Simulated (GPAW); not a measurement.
# TlBr (Pm-3m) in GPAW: convergence with bands over the usual count

Aim: find how far bands over the usual count must go before the results for TlBr settle, at PBE. This setting moves, with any that are tied to it; all else stays.

All numbers are computed with GPAW 26.7.0; they aren't measurements. Logs are shortened: lines on timing, memory, paths and dates and some standing lists are left out, and cuts for length are marked. The log counts tension as positive stress, the text compression.

## Step 1: The crystal as given

Symmetry: Pm-3m, No. 221, cubic system. The conventional cell has a = 3.980 Å, b = 3.980 Å, c = 3.980 Å, α = 90.00°, β = 90.00°, γ = 90.00°. Around Tl (site symmetry m-3m) lie 8 Br at 3.45 Å. Br (site symmetry m-3m) is surrounded by 8 Tl at 3.45 Å.

## Step 2: With bands over the usual count 0.72

run.py

```python
from ase.dft.bandgap import bandgap
from ase.io import read, write
from ase.units import GPa
from gpaw import GPAW, PW

atoms = read('TlBr.xyz')

calc = GPAW(mode=PW(600),
            xc='PBE',
            kpts={'size': (7, 7, 7), 'gamma': True},
            occupations={'name': 'fermi-dirac', 'width': 0.05},
            nbands=14,
            convergence={'density': 1e-05, 'energy': 1e-05},
            maxiter=100,
            txt='gpaw.txt')
atoms.calc = calc
energy = atoms.get_potential_energy()
forces = atoms.get_forces()
stress = atoms.get_stress()
calc.write('gs.gpw')
write('result.traj', atoms)
print(f'Energy: {energy:.6f} eV')
print('Forces (eV/A):')
print(forces.round(4))
print('Stress (GPa):', (stress / GPa).round(3))
print('Fermi level:', round(calc.get_fermi_level(), 4), 'eV')
print(f'Gap: {bandgap(calc)[0]:.4f} eV, direct: {bandgap(calc, direct=True)[0]:.4f} eV')
```

TlBr.xyz

```xyz
2
Lattice="3.9800000000 0.0000000000 0.0000000000 0.0000000000 3.9800000000 0.0000000000 0.0000000000 0.0000000000 3.9800000000" Properties=species:S:1:pos:R:3 pbc="T T T"
Tl     0.0000000000      0.0000000000      0.0000000000
Br     1.9900000000      1.9900000000      1.9900000000
```

Potentials or basis: GPAW PAW data sets (gpaw-data 1.2.1), pw.

On the command line:

```bash
OMP_NUM_THREADS=1 python run.py
```

gpaw.txt:

```text
__  _  _
 | _ |_)|_||  |
 |__||  | ||/\| - 26.7.0

Input parameters:
  mode=PW(ecut=600.0),
  convergence={'density': 1e-05, 'energy': 1e-05},
  kpts=MonkhorstPack(size=(7, 7, 7), gamma=True),
  maxiter=100,
  nbands=14,
  occupations=Occupations(name='fermi-dirac', width=0.05),
  xc=XC(name='PBE')

Diagonalizing LCAO Hamiltonian
Converting LCAO to pw mode
   .---------.
  /|         |
 * |         |
 | |   Br    |
 | |         |
 | .---------.
 |/         /
 Tl--------*

Atoms  # Å, Bohr magnetons
|   | symbol |        x |        y |        z |    initial magnetic moments |
|---|--------|----------|----------|----------|-----------------------------|
| 0 |     Tl | 0.000000 | 0.000000 | 0.000000 | ( 0.0000,  0.0000,  0.0000) |
| 1 |     Br | 1.990000 | 1.990000 | 1.990000 | ( 0.0000,  0.0000,  0.0000) |

Unit cell  # Å
| periodic |        x |        y |        z |  lengths |    angles |
|----------|----------|----------|----------|----------|-----------|
|      yes | 3.980000 | 0.000000 | 0.000000 | 3.980000 | 90.000000 |
|      yes | 0.000000 | 3.980000 | 0.000000 | 3.980000 | 90.000000 |
|      yes | 0.000000 | 0.000000 | 3.980000 | 3.980000 | 90.000000 |

Number of symmetries: 48
Symmetry operations  # r_c * U_cc + t_c -> r_c
|    | kind |            matrix            |
|----|------|------------------------------|
|  0 |  E   |  1, 0, 0,  0, 1, 0,  0, 0, 1 |
|  1 |  σ   |  1, 0, 0,  0, 1, 0,  0, 0,-1 |
|  2 |  σ   |  1, 0, 0,  0, 0, 1,  0, 1, 0 |
|  3 |  C4  |  1, 0, 0,  0, 0, 1,  0,-1, 0 |
|  4 |  C4  |  1, 0, 0,  0, 0,-1,  0, 1, 0 |
|  5 |  σ   |  1, 0, 0,  0, 0,-1,  0,-1, 0 |
|  6 |  σ   |  1, 0, 0,  0,-1, 0,  0, 0, 1 |
|  7 |  C2  |  1, 0, 0,  0,-1, 0,  0, 0,-1 |
|  8 |  σ   |  0, 1, 0,  1, 0, 0,  0, 0, 1 |
|  9 |  C2  |  0, 1, 0,  1, 0, 0,  0, 0,-1 |
| 10 |  C3  |  0, 1, 0,  0, 0, 1,  1, 0, 0 |
| 11 |  S6  |  0, 1, 0,  0, 0, 1, -1, 0, 0 |
| 12 |  S6  |  0, 1, 0,  0, 0,-1,  1, 0, 0 |
| 13 |  C3  |  0, 1, 0,  0, 0,-1, -1, 0, 0 |
| 14 |  C4  |  0, 1, 0, -1, 0, 0,  0, 0, 1 |
| 15 |  S4  |  0, 1, 0, -1, 0, 0,  0, 0,-1 |
| 16 |  C3  |  0, 0, 1,  1, 0, 0,  0, 1, 0 |
| 17 |  S6  |  0, 0, 1,  1, 0, 0,  0,-1, 0 |
| 18 |  σ   |  0, 0, 1,  0, 1, 0,  1, 0, 0 |
| 19 |  C4  |  0, 0, 1,  0, 1, 0, -1, 0, 0 |
| 20 |  C2  |  0, 0, 1,  0,-1, 0,  1, 0, 0 |
| 21 |  S4  |  0, 0, 1,  0,-1, 0, -1, 0, 0 |
| 22 |  S6  |  0, 0, 1, -1, 0, 0,  0, 1, 0 |
| 23 |  C3  |  0, 0, 1, -1, 0, 0,  0,-1, 0 |
| 24 |  S6  |  0, 0,-1,  1, 0, 0,  0, 1, 0 |
| 25 |  C3  |  0, 0,-1,  1, 0, 0,  0,-1, 0 |
| 26 |  C4  |  0, 0,-1,  0, 1, 0,  1, 0, 0 |
| 27 |  σ   |  0, 0,-1,  0, 1, 0, -1, 0, 0 |
| 28 |  S4  |  0, 0,-1,  0,-1, 0,  1, 0, 0 |
| 29 |  C2  |  0, 0,-1,  0,-1, 0, -1, 0, 0 |
| 30 |  C3  |  0, 0,-1, -1, 0, 0,  0, 1, 0 |
| 31 |  S6  |  0, 0,-1, -1, 0, 0,  0,-1, 0 |
| 32 |  C4  |  0,-1, 0,  1, 0, 0,  0, 0, 1 |
| 33 |  S4  |  0,-1, 0,  1, 0, 0,  0, 0,-1 |
| 34 |  S6  |  0,-1, 0,  0, 0, 1,  1, 0, 0 |
| 35 |  C3  |  0,-1, 0,  0, 0, 1, -1, 0, 0 |
| 36 |  C3  |  0,-1, 0,  0, 0,-1,  1, 0, 0 |
| 37 |  S6  |  0,-1, 0,  0, 0,-1, -1, 0, 0 |
| 38 |  σ   |  0,-1, 0, -1, 0, 0,  0, 0, 1 |
| 39 |  C2  |  0,-1, 0, -1, 0, 0,  0, 0,-1 |
| 40 |  σ   | -1, 0, 0,  0, 1, 0,  0, 0, 1 |
| 41 |  C2  | -1, 0, 0,  0, 1, 0,  0, 0,-1 |
| 42 |  C2  | -1, 0, 0,  0, 0, 1,  0, 1, 0 |
| 43 |  S4  | -1, 0, 0,  0, 0, 1,  0,-1, 0 |
| 44 |  S4  | -1, 0, 0,  0, 0,-1,  0, 1, 0 |
| 45 |  C2  | -1, 0, 0,  0, 0,-1,  0,-1, 0 |
| 46 |  C2  | -1, 0, 0,  0,-1, 0,  0, 0, 1 |
| 47 |  i   | -1, 0, 0,  0,-1, 0,  0, 0,-1 |

BZ-sampling:
  Number of BZ points: 343
  Number of IBZ points: 20

  Monkhorst-Pack size: [7, 7, 7]
  Monkhorst-Pack shift: [0, 0, 0]

K-points  # in reciprocal-cell coordinates
|     |                                coordinates |     weight |
|-----|--------------------------------------------|------------|
|   0 | (  0.00000000,   0.00000000,   0.00000000) | 0.00291545 |
|   1 | (  0.14285714,   0.00000000,   0.00000000) | 0.01749271 |
|   2 | (  0.14285714,   0.14285714,   0.00000000) | 0.03498542 |
|   3 | (  0.14285714,   0.14285714,   0.14285714) | 0.02332362 |
|   4 | (  0.28571429,   0.00000000,   0.00000000) | 0.01749271 |
|   5 | (  0.28571429,   0.14285714,   0.00000000) | 0.06997085 |
|   6 | (  0.28571429,   0.14285714,   0.14285714) | 0.06997085 |
|   7 | (  0.28571429,   0.28571429,   0.00000000) | 0.03498542 |
|   8 | (  0.28571429,   0.28571429,   0.14285714) | 0.06997085 |
|   9 | (  0.28571429,   0.28571429,   0.28571429) | 0.02332362 |
| ... |                                            |            |
|  19 | (  0.42857143,   0.42857143,   0.42857143) | 0.02332362 |

Plane wave coefficients: 2128
Cutoff: 600.0 eV

Spin-components: 1 (collinear spins)
Bands:           14
Projectors:      11
Spin-degeneracy: 2
Datatype:        complex128

Parallelization:
  kpt:    1
  domain: 1
  band:   1

Density:
  Valence electrons: 20.0
  Components: 1
  Grid points: [24 24 24]
  Charge: 0.0  # |e|

Potential:
  Grid points: [24 24 24]

species:
  Tl:
    name:    Thallium
    Z:       81.0
    valence: 13
    core:    68
    charge:  0.0  # [|e|]
    compensation charges:
      type: gauss
      rc: 0.38  # [Å]
      lmax: 2
    cutoffs:
      filter: 2.11  # [Å]
      core: 2.55  # [Å]
    projectors
    | kind |    occ | energy [eV] | rcut [Å] |
    |------|--------|-------------|----------|
    |   6s |  2.000 |      -9.493 |    1.212 |
    |   6p |  1.000 |      -2.379 |    1.270 |
    |   5d | 10.000 |     -15.517 |    1.191 |
    |    s |        |      17.718 |    1.212 |
    |    p |        |      24.832 |    1.270 |
    |    d |        |      11.695 |    1.191 |

    Using partial waves for Tl as LCAO basis

  Br:
    name:    Bromine
    Z:       35.0
    valence: 7
    core:    28
    charge:  0.0  # [|e|]
    compensation charges:
      type: gauss
      rc: 0.35  # [Å]
      lmax: 2
    cutoffs:
      filter: 1.98  # [Å]
      core: 2.38  # [Å]
    projectors
    | kind |    occ | energy [eV] | rcut [Å] |
    |------|--------|-------------|----------|
    |   4s |  2.000 |     -20.121 |    1.111 |
    |   4p |  5.000 |      -7.861 |    1.111 |
    |    s |        |       7.091 |    1.111 |
    |    p |        |      19.351 |    1.111 |
    |    d |        |       0.000 |    1.111 |

    Using partial waves for Br as LCAO basis

Reference energy: -620947.228001  # eV

eigensolver:
  PPCG
  Converge bands: occupied
  niter=2

density mixing:
  MSR1-Mixer
  Pratt-step length: 0.05
  Maximum mixing coefficient: 0.75
  Old densities: 10
  SVD Regularization: 0.005
  Good broyden scale: 1.0
  Trust region scale: 1.0
  Backstep threshold: 4.0
  History deletion threshold: 6.0
  Fourier metric: weight=20.0, sigma=0.015

occupation numbers:
  Fermi-Dirac:
    width: 0.0500  # eV

poisson solver:
  ecut: 4800.0  # eV

xc functional:
  name: PBE with 2 nearest neighbor stencil

convergence criteria:
- Maximum integral of absolute [dens]ity change: 1e-05 electrons / valence electron
- Maximum [total energy] change in last 3 cyles: 1e-05 eV / valence electron
- Maximum integral of absolute [eigenst]ate change: 4e-08 eV^2 / valence electron
maximum number of iterations: 100

SCF iterations
|iter     | |      energy | eigst |  dens |
|---------|-|-------------|-------|-------|
|iter:   1| |   -6.002192 | -0.91 |       |
|iter:   2| |   -5.951385 | -2.58 | -1.36 |
|iter:   3| |   -5.762914 | -1.83 | -1.40 |
|iter:   4| |   -5.762782 | -3.99 | -1.96 |
|iter:   5| |   -5.763134 | -4.54 | -2.39 |
|iter:   6| |   -5.763172 | -5.64 | -3.20 |
|iter:   7| |   -5.763176c| -6.77 | -3.75 |
|iter:   8| |   -5.763176c| -7.86c| -4.57 |
|iter:   9| |   -5.763176c| -8.02c| -5.30c|

Converged in 9 steps
Energy contributions relative to reference atoms: (reference = -620947.228001)

Energy contributions:
  Kinetic:          13.386402
  Coulomb:         -13.728993
  Zero:              0.026709
  External:          0.000000
  Xc:               -5.447294
  Entropy:          -0.000000
  Spinorbit:         0.000000
  ----------------------------
  Free energy:      -5.763176
  Extrapolated:     -5.763176

dipole moment: (-16.490900, -16.490900, -16.490900)  # |e|*Ang

Fermi level: 4.071
Eigenvalues  # (at kpt = [0.000, 0.000, 0.000])
| band index |      eig [eV] | occ [0-2] |
|------------|---------------|-----------|
|          0 |       -10.582 |     2.000 |
|        ... |               |           |
|          2 |        -6.950 |     2.000 |
|          3 |        -6.776 |     2.000 |
|          4 |        -6.776 |     2.000 |
|          5 |        -6.776 |     2.000 |
|          6 |        -1.453 |     2.000 |
|          7 |         1.837 |     2.000 |
|          8 |         1.837 |     2.000 |
|          9 |         1.837 |     2.000 |
|         10 |        10.160 |     0.000 |
|         11 |        10.332 |     0.000 |
|         12 |        10.332 |     0.000 |
|         13 |        10.332 |     0.000 |

Gap: 2.255 eV
Transition (v -> c):
  (s=0, k=10, n=9, [0.43, 0.00, 0.00]) -> (s=0, k=10, n=10, [0.43, 0.00, 0.00])
No difference between direct/indirect transitions

Forces  # eV/Ang
|        x |       y |        z |
|----------|---------|----------|
| -0.00000 | 0.00000 | -0.00000 |  # Tl   0
|  0.00000 | 0.00000 |  0.00000 |  # Br   1

Stress tensor  # eV/Ang^3
|         x |         y |         z |
|-----------|-----------|-----------|
| -0.007171 |  0.000000 |  0.000000 |
|  0.000000 | -0.007171 |  0.000000 |
|  0.000000 |  0.000000 | -0.007171 |

# Writing to gs.gpw (mode='')
```

Wall time 11 s (1 thread of Arm Neoverse V1, shared host); peak memory 0.16 GiB.

What came out:

```yaml
Free_energy: -5.7632 eV
Pressure: 1.1 GPa
Band_gap_on_the_k_mesh: 2.26 eV, direct
```

## Step 3: With bands over the usual count 0.8

Edit run.py of step 2 so:

```diff
@@ -11,3 +11,3 @@
             occupations={'name': 'fermi-dirac', 'width': 0.05},
-            nbands=14,
+            nbands=15,
             convergence={'density': 1e-05, 'energy': 1e-05},
```

TlBr.xyz is that of step 2.

Potentials or basis: GPAW PAW data sets (gpaw-data 1.2.1), pw.

On the command line:

```bash
OMP_NUM_THREADS=1 python run.py
```

Wall time 12 s (1 thread of Arm Neoverse V1, shared host); peak memory 0.16 GiB.

The run converged. Its results:

```
Free energy            : -5.7632 eV
Pressure               : 1.1 GPa
Band gap on the k mesh : 2.26 eV, direct
```

## Step 4: With bands over the usual count 0.9

Edit run.py of step 3 so:

```diff
@@ -11,3 +11,3 @@
             occupations={'name': 'fermi-dirac', 'width': 0.05},
-            nbands=15,
+            nbands=17,
             convergence={'density': 1e-05, 'energy': 1e-05},
```

TlBr.xyz is that of step 3.

On the command line:

```bash
OMP_NUM_THREADS=1 python run.py
```

It took 13 s on 1 thread of Arm Neoverse V1, shared host; peak memory 0.16 GiB.

It converged, with:

```yaml
Free_energy: -5.7632 eV
Pressure: 1.1 GPa
Band_gap_on_the_k_mesh: 2.26 eV, direct
```

## Step 5: With bands over the usual count 1

Edit run.py of step 4 so:

```diff
@@ -11,3 +11,3 @@
             occupations={'name': 'fermi-dirac', 'width': 0.05},
-            nbands=17,
+            nbands=19,
             convergence={'density': 1e-05, 'energy': 1e-05},
```

TlBr.xyz is that of step 4.

On the command line:

```bash
OMP_NUM_THREADS=1 python run.py
```

Run time: 14 s. Hardware: 1 thread of Arm Neoverse V1, shared host; peak memory 0.16 GiB.

It converged, with:

* Free energy: -5.7632 eV
* Pressure: 1.1 GPa
* Band gap on the k mesh: 2.26 eV, direct

## Step 6: With bands over the usual count 1.3

Edit run.py of step 5 so:

```diff
@@ -11,3 +11,3 @@
             occupations={'name': 'fermi-dirac', 'width': 0.05},
-            nbands=19,
+            nbands=25,
             convergence={'density': 1e-05, 'energy': 1e-05},
```

TlBr.xyz is that of step 5.

Potentials or basis: GPAW PAW data sets (gpaw-data 1.2.1), pw.

On the command line:

```bash
OMP_NUM_THREADS=1 python run.py
```

It took 18 s on 1 thread of Arm Neoverse V1, shared host; peak memory 0.16 GiB.

It converged, with:

```yaml
Free_energy: -5.7632 eV
Pressure: 1.1 GPa
Band_gap_on_the_k_mesh: 2.26 eV, direct
```

## Step 7: With bands over the usual count 1.7

Edit run.py of step 6 so:

```diff
@@ -11,3 +11,3 @@
             occupations={'name': 'fermi-dirac', 'width': 0.05},
-            nbands=25,
+            nbands=32,
             convergence={'density': 1e-05, 'energy': 1e-05},
```

TlBr.xyz is that of step 6.

On the command line:

```bash
OMP_NUM_THREADS=1 python run.py
```

It took 22 s on 1 thread of Arm Neoverse V1, shared host; peak memory 0.17 GiB.

It converged, with:

| Item | Value |
| --- | --- |
| Free energy | -5.7632 eV |
| Pressure | 1.1 GPa |
| Band gap on the k mesh | 2.26 eV, direct |

## Step 8: With bands over the usual count 2.5

Edit run.py of step 7 so:

```diff
@@ -11,3 +11,3 @@
             occupations={'name': 'fermi-dirac', 'width': 0.05},
-            nbands=32,
+            nbands=47,
             convergence={'density': 1e-05, 'energy': 1e-05},
```

TlBr.xyz is that of step 7.

On the command line:

```bash
OMP_NUM_THREADS=1 python run.py
```

Run time: 34 s. Hardware: 1 thread of Arm Neoverse V1, shared host; peak memory 0.18 GiB.

It converged, with:

```
Free energy            : -5.7632 eV
Pressure               : 1.1 GPa
Band gap on the k mesh : 2.26 eV, direct
```

## Step 9: Result

```tsv
bands over the usual count	energy less the tightest run, at zero smearing (meV/atom)	SCF cycles	CPU time (s)	peak memory (GiB)
0.72	0.00	9	11	0.16
0.8	0.00	9	12	0.16
0.9	0.00	9	13	0.16
1	0.00	9	14	0.16
1.3	0.00	9	18	0.16
1.7	0.00	9	22	0.17
2.5	0.00	10	34	0.18
```

Against the tightest run, the energy stays within 1 meV/atom from 0.72 on. The tightest run that finished is the yardstick and may itself not be fully converged.

Caveats: spin-orbit coupling is left out, which as a rule narrows the gap of such compounds by several tenths of an eV; an odd mesh through Γ misses points on the zone boundary, where band edges often lie.
